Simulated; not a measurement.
Relaxed structure of NF3 on the (111) surface of Ge, one molecule per 57.5 Å² (the molecule's atoms stand last):

```xyz
20
Lattice="8.1474 0.0000 0.0000 -4.0737 7.0558 0.0000 0.0000 0.0000 22.6662" Properties=species:S:1:pos:R:3 pbc="T T T"
Ge    4.0737    2.3519    8.0000
Ge    2.0368    5.8799    8.0000
Ge    0.0000    2.3519    8.0000
Ge   -2.0368    5.8799    8.0000
Ge    2.0368    3.5279    8.8315
Ge    4.0737    0.0000    8.8315
Ge   -2.0368    3.5279    8.8315
Ge    0.0000    0.0000    8.8315
Ge   -2.0380    3.5275   11.4613
Ge    0.0000    0.0000   11.4588
Ge    2.0378    3.5271   11.4613
Ge    4.0739    0.0012   11.4613
Ge    4.0736    4.7042   12.2325
Ge    6.1108    1.1759   12.2325
Ge    0.0000    4.7039   12.2283
Ge    2.0367    1.1757   12.2325
F     4.2203    1.1067   16.3439
N     4.0737    2.3519   15.7221
F     2.9219    2.8476   16.3439
F     5.0788    3.1016   16.3439
```

Level of theory: DFT PBE, scalar-relativistic, plane waves, PAW. Settings: cutoff 420 eV, Γ-centred mesh 3×3×1 on the computed 20-atom cell, Gaussian smearing of 0.10 eV; no spin polarisation. A dipole correction removes the field between periodic images along c.

The slab and the molecular layer are also computed alone at these places.

Q: How does the adsorption energy per molecule split into interaction and deformation?

A: E_ads = -0.020 eV: interaction of the rigid parts -0.020 eV, deformation of the slab 0.000 eV, deformation of the molecule with its lateral interactions +0.001 eV.

Q: How much charge moves across the plane at z = 13.98 Å, midway between slab and molecule?

A: No net charge (under 0.01 e); half the integral of |Δρ| is 0.01 e.

Q: How does the density difference (whole less rigid parts, positive where electrons gather), summed over the plane, run along c?

A:
```json
{"z (Å)": "6.09", "Δρ (e/Å)": "0.000"}
{"z (Å)": "6.23", "Δρ (e/Å)": "0.000"}
{"z (Å)": "6.52", "Δρ (e/Å)": "0.000"}
{"z (Å)": "6.66", "Δρ (e/Å)": "0.000"}
{"z (Å)": "6.80", "Δρ (e/Å)": "0.000"}
{"z (Å)": "7.08", "Δρ (e/Å)": "0.000"}
{"z (Å)": "7.22", "Δρ (e/Å)": "0.000"}
{"z (Å)": "7.37", "Δρ (e/Å)": "0.000"}
{"z (Å)": "7.51", "Δρ (e/Å)": "0.000"}
{"z (Å)": "7.79", "Δρ (e/Å)": "0.000"}
{"z (Å)": "7.93", "Δρ (e/Å)": "0.000"}
{"z (Å)": "8.07", "Δρ (e/Å)": "0.000"}
{"z (Å)": "8.36", "Δρ (e/Å)": "0.000"}
{"z (Å)": "8.50", "Δρ (e/Å)": "0.000"}
{"z (Å)": "8.64", "Δρ (e/Å)": "0.000"}
{"z (Å)": "8.92", "Δρ (e/Å)": "-0.001"}
{"z (Å)": "9.07", "Δρ (e/Å)": "-0.001"}
{"z (Å)": "9.21", "Δρ (e/Å)": "-0.001"}
{"z (Å)": "9.35", "Δρ (e/Å)": "-0.001"}
{"z (Å)": "9.63", "Δρ (e/Å)": "-0.001"}
{"z (Å)": "9.77", "Δρ (e/Å)": "-0.001"}
{"z (Å)": "9.92", "Δρ (e/Å)": "0.000"}
{"z (Å)": "10.20", "Δρ (e/Å)": "0.000"}
{"z (Å)": "10.34", "Δρ (e/Å)": "0.000"}
{"z (Å)": "10.48", "Δρ (e/Å)": "0.001"}
{"z (Å)": "10.77", "Δρ (e/Å)": "0.001"}
{"z (Å)": "10.91", "Δρ (e/Å)": "0.001"}
{"z (Å)": "11.05", "Δρ (e/Å)": "0.001"}
{"z (Å)": "11.33", "Δρ (e/Å)": "0.001"}
{"z (Å)": "11.47", "Δρ (e/Å)": "0.000"}
{"z (Å)": "11.62", "Δρ (e/Å)": "0.000"}
{"z (Å)": "11.76", "Δρ (e/Å)": "0.000"}
{"z (Å)": "12.04", "Δρ (e/Å)": "-0.001"}
{"z (Å)": "12.18", "Δρ (e/Å)": "-0.001"}
{"z (Å)": "12.32", "Δρ (e/Å)": "-0.002"}
{"z (Å)": "12.61", "Δρ (e/Å)": "-0.003"}
{"z (Å)": "12.75", "Δρ (e/Å)": "-0.003"}
{"z (Å)": "12.89", "Δρ (e/Å)": "-0.003"}
{"z (Å)": "13.17", "Δρ (e/Å)": "-0.001"}
{"z (Å)": "13.32", "Δρ (e/Å)": "-0.001"}
{"z (Å)": "13.46", "Δρ (e/Å)": "0.000"}
{"z (Å)": "13.60", "Δρ (e/Å)": "0.001"}
{"z (Å)": "13.88", "Δρ (e/Å)": "0.002"}
{"z (Å)": "14.02", "Δρ (e/Å)": "0.002"}
{"z (Å)": "14.17", "Δρ (e/Å)": "0.003"}
{"z (Å)": "14.45", "Δρ (e/Å)": "0.003"}
{"z (Å)": "14.59", "Δρ (e/Å)": "0.003"}
{"z (Å)": "14.73", "Δρ (e/Å)": "0.003"}
{"z (Å)": "15.02", "Δρ (e/Å)": "0.002"}
{"z (Å)": "15.16", "Δρ (e/Å)": "0.001"}
{"z (Å)": "15.30", "Δρ (e/Å)": "0.000"}
{"z (Å)": "15.58", "Δρ (e/Å)": "0.000"}
{"z (Å)": "15.72", "Δρ (e/Å)": "0.001"}
{"z (Å)": "15.87", "Δρ (e/Å)": "0.000"}
{"z (Å)": "16.01", "Δρ (e/Å)": "-0.001"}
{"z (Å)": "16.29", "Δρ (e/Å)": "0.000"}
{"z (Å)": "16.43", "Δρ (e/Å)": "0.000"}
{"z (Å)": "16.57", "Δρ (e/Å)": "-0.001"}
{"z (Å)": "16.86", "Δρ (e/Å)": "0.000"}
{"z (Å)": "17.00", "Δρ (e/Å)": "0.000"}
{"z (Å)": "17.14", "Δρ (e/Å)": "0.000"}
{"z (Å)": "17.42", "Δρ (e/Å)": "0.000"}
{"z (Å)": "17.57", "Δρ (e/Å)": "0.000"}
{"z (Å)": "17.71", "Δρ (e/Å)": "0.000"}
{"z (Å)": "17.85", "Δρ (e/Å)": "0.000"}
{"z (Å)": "18.13", "Δρ (e/Å)": "0.000"}
{"z (Å)": "18.27", "Δρ (e/Å)": "0.000"}
{"z (Å)": "18.42", "Δρ (e/Å)": "0.000"}
{"z (Å)": "18.70", "Δρ (e/Å)": "0.000"}
{"z (Å)": "18.84", "Δρ (e/Å)": "0.000"}
```

Cost: 7 runs of about 78 core-minutes in all, on Arm Neoverse V1 (shared hosts).